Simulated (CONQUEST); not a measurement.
# TiPd under changes of volume

One of the cells (16.079 Å³/atom); the others are scaled copies at fixed shape and fractional positions:

```
Pd Ti
1.0
     3.18000    0.00000    0.00000
     0.00000    3.18000    0.00000
     0.00000    0.00000    3.18000
Pd Ti
1 1
Direct
  0.00000 0.00000 0.00000
  0.50000 0.50000 0.50000
```

| Property | Result |
| --- | --- |
| Program | CONQUEST 1.3 |
| Functional | PBE |
| Potentials or basis | PseudoDojo NC PBE, DZP, grid of 36 × 36 × 36 points |
| k mesh | 7 × 7 × 7 |
| Occupations | fermi-dirac, width 0.05 eV |
| Spin | no spin polarisation |

```csv
volume (Å³/atom),energy over the lowest point (meV/atom),pressure (GPa)
15.114,?,?
15.436,14.25,7.4
15.757,3.41,3.3
16.079,0.00,0.5
16.400,2.17,-2.6
16.722,10.46,-5.1
17.043,23.23,-7.4
```

What does the run at 15.114 Å³/atom give?

Energy over the lowest point 32.26 meV/atom; pressure 11.0 GPa.

Worked out: A Birch-Murnaghan fit of order 3 (a polynomial in V^(-2/3)) to the other rows has its minimum at 16.10 Å³/atom with B0 = V·E''(V) = 154 GPa and B' = 5.2. It gives 32.97 meV/atom at 15.114 Å³/atom, against the run's 32.26, and -dE/dV = 11.5 GPa, against 11.0.

Energies are extrapolated to zero smearing.

Caveats: the basis of atomic orbitals isn't converged, which shifts pressures, moduli and gaps.

Run times: 7 timed runs behind this (PBE equation of state) needed 2 to 2.2 min of wall time each (median 2.1 min), on one thread of Intel Xeon Platinum 8259CL (Skylake/Cascade Lake). Launch command: `Conquest`. The hosts were shared with other jobs.
